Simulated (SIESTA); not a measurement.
Runs of SIESTA 5.4.2 on Au. Symmetry: Fm-3m, No. 225, cubic system. The conventional cell has a = 4.070 Å, b = 4.070 Å, c = 4.070 Å, α = 90.00°, β = 90.00°, γ = 90.00°. Au (site symmetry m-3m) is surrounded by 12 Au at 2.88 Å. 

```tsv
level	potentials or basis	spin	k mesh	energy shift	gap on the mesh (eV)	pressure (GPa)
PBE	SG15 1.2 (PBE files) or PseudoDojo by element, DZP (energy shift 0.003 Ry; two zetas on semicore shells)	off	11 × 11 × 11	0.003 Ry	none	10.1
PBE	PseudoDojo 0.4 standard (PBE files), SZ (energy shift 0.003 Ry)	off	11 × 11 × 11	0.003 Ry	none	39.5
LDA	PseudoDojo 0.4 standard (LDA files), DZP (energy shift 0.003 Ry; two zetas on semicore shells)	off	11 × 11 × 11	0.003 Ry	none	(b)
PBE	PseudoDojo 0.4 standard (PBE files, fully relativistic), DZP (energy shift 0.003 Ry; two zetas on semicore shells)	non-collinear, zero start, SOC	8 × 8 × 8	0.003 Ry	none	(a)
PBE	PseudoDojo 0.4 standard (PBE files), DZ (energy shift 0.003 Ry; two zetas on semicore shells)	off	11 × 11 × 11	0.003 Ry	none	7.2
PBE	PseudoDojo 0.4 standard (PBE files), TZDP (energy shift 0.01 Ry)	off	11 × 11 × 11	0.01 Ry	none	5.8
```

Alike in all rows: task band structure; cell as given; smearing fermi-dirac 0.05 eV; grid cutoff 800 Ry.

Q: Fill in the values left out.

A: (a) 7.4; (b) -1.6.

Caveats: the basis of atomic orbitals isn't converged, which shifts pressures, moduli and gaps; spin-orbit coupling is left out, which moves the levels of the heavy elements (some runs); short orbitals over semicore shells can move pressures by several GPa (some runs); the basis has no polarisation orbitals (some runs); the pressure on the cell as given is tens of GPa (some runs); semicore shells carry a single zeta, which can move pressures by several GPa and volumes by a few percent (some runs).

A k mesh can miss the band edges, and rows without SOC leave out spin-orbit coupling on Au.

A gap of «none» marks a metal or a gap under the smearing width.

Wall-clock times: PBE band structure (4 runs), 4.8 to 17 s each; LDA band structure, 15 s; PBE band structure with spin-orbit coupling, 30 s. They ran on one thread of Intel Xeon 6975P-C (Granite Rapids). Launch command of the longest: `siesta Au.fdf > Au.out 2>&1`. The times give a sense of scale, and aren't a controlled comparison. The hosts were shared, so the times are rough.
